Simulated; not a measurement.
ScPt under pressure: fit and missing row

ScPt, Pm-3m, a = 3.260 Å. The structure is a COD entry; whether it is the stable form wasn't checked. The program: PBEsol, PAW, 420 eV, Γ-centred 14×14×14 mesh on 2 atoms, Gaussian smearing 0.10 eV; no spin polarisation. Cell and atoms are relaxed at each pressure, and no other structure is tried, so the rows at high pressure may lie past a change of phase.

```tsv
V (Å³/atom)	P (GPa)
?	90.01
14.043	49.99
15.278	24.99
16.181	12.00
16.892	4.05
17.212	0.99
17.327	-0.04
17.439	-1.00
```

Question: Take V0 = 17.327 Å³/atom, count pressures from its P0 = -0.04 GPa, fit the third-order Birch–Murnaghan form to the other rows, and predict the missing volume.

Answer: With the Eulerian strain f = ½[(V0/V)^(2/3) − 1] and y = (P − P0)/[3f(1 + 2f)^(5/2)], the form is the line y = B0 + 1.5 B0 (B0′ − 4) f. Rows (f, y): 0.07519, 156.3; 0.04376, 154.6; 0.02334, 153.4; 0.00855, 152.8; 0.00222, 153.0; -0.00214, 151.1. Means f = 0.02515, y = 153.53; Σ(Δf)² = 0.004400, ΣΔfΔy = 0.2493; the slope is their ratio. y = 152.1 + 56.67 f GPa, so B0 = 152.1 GPa and B0′ = 4 + 2 × (56.67)/(3 × 152.1) = 4.25. P = 90.01 GPa is met at f = 0.11352 (y = 158.53), so V = V0 (1 + 2f)^(−3/2) = 12.748 Å³/atom. The run gave 12.714 Å³/atom, so the fit is 0.034 Å³/atom too high, 0.72 % of the span of the series, against an rms of 0.0007 Å³/atom on the fitted rows. The row lies outside the fitted range. A fourth-order term fitted to the same rows gives P = 90.75 GPa at this row's volume (the line 91.31, the run 90.01), which recovers part of the miss.

Spin–orbit coupling is left out, which can shift energies with elements as heavy as these.

Run times: 8 of the runs behind this (inputs of 2 atoms) took 7.6 to 16 s of wall time each (median 14 s), on one thread of Arm Neoverse V2. Among them: PBEsol cell relaxation, 16 s. Launch command: `dft run input.yaml --threads 1 --pin off --max-ram 2560MiB --backend cpu --events-out ev --progress --plain --runs-dir out`. The hosts were shared, and the program was a development build.
